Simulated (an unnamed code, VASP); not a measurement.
# One calculation of RbCl, two programs

INCAR

```
SYSTEM = RbCl
PREC     = Accurate       ! precision mode
ENCUT    = 520            ! plane-wave cutoff, eV
EDIFF    = 1E-6           ! SCF threshold, eV
ISMEAR   = 0              ! smearing method
SIGMA    = 0.05           ! smearing width, eV
LREAL    = .FALSE.        ! projectors in reciprocal space
LASPH    = .TRUE.         ! aspherical terms in the spheres
NELM     = 100            ! most SCF steps
ALGO     = Normal         ! electronic algorithm
ISIF     = 2              ! what is computed and relaxed
LWAVE    = .FALSE.        ! write WAVECAR
LCHARG   = .TRUE.         ! write CHGCAR
GGA      = PS             ! functional
LELF     = .TRUE.         ! ELF
LVHAR    = .TRUE.       
NBANDS   = 15             ! bands
```

Contents of KPOINTS:

```
Automatic mesh
0
G
  6 6 6
  0 0 0
```

The input POSCAR:

```
RbCl
1.0
    3.9359705100      0.0000000000      0.0000000000
    0.0000000000      3.9359705100      0.0000000000
    0.0000000000      0.0000000000      3.9359705100
Rb Cl
1 1
Direct
    0.0000000000      0.0000000000      0.0000000000
    0.5000000000      0.5000000000      0.5000000000
```

Input for the unnamed code:

```yaml
crystal:
  lattice:
    - [3.93597051, 0.0, 0.0]
    - [0.0, 3.93597051, 0.0]
    - [0.0, 0.0, 3.93597051]
  atoms:
    - { symbol: Rb, position: [0.0, 0.0, 0.0] }
    - { symbol: Cl, position: [0.5, 0.5, 0.5] }
basis:
  ecutwfc: 420
kpoints:
  mp_grid: { grid: [6, 6, 6] }
hamiltonian:
  xc: pbesol
scf:
  occupations: { method: gaussian, width: 0.05 }
output:
  forces: true
  stress: true
  eigenvalues: true
```

Measurements of this composition are mostly on another form, of space group No. 225.

Alike in both runs: task single point; functional PBEsol; k mesh 6 × 6 × 6; occupations gaussian, width 0.05 eV; no spin polarisation.

|  | VASP | unnamed code |
| --- | --- | --- |
| version | VASP 6.6.1 | unnamed code |
| potentials or method | VASP PAW PBE potentials, release 64 (Rb_sv, Cl) | scalar-relativistic, plane waves, PAW |
| plane-wave cutoff (eV) | 520 | 420 |
| valence electrons in the cell | 16 | 16 |

```csv
,VASP,unnamed code,unnamed code less VASP
gap on the k mesh at the Fermi level (eV),4.77,4.77,+0.002
least direct gap on the mesh (eV),4.87,4.87,+0.001
pressure (GPa),-0.7,-0.7,-0.03
```

The functional is the same, so the differences come from potentials, cutoffs and numerics.

Caveats: the PAW data sets were made with another functional, which shifts forces and pressure a little (VASP). A k mesh can miss the band edges. As with any semilocal functional, this PBEsol gap is likely too small.
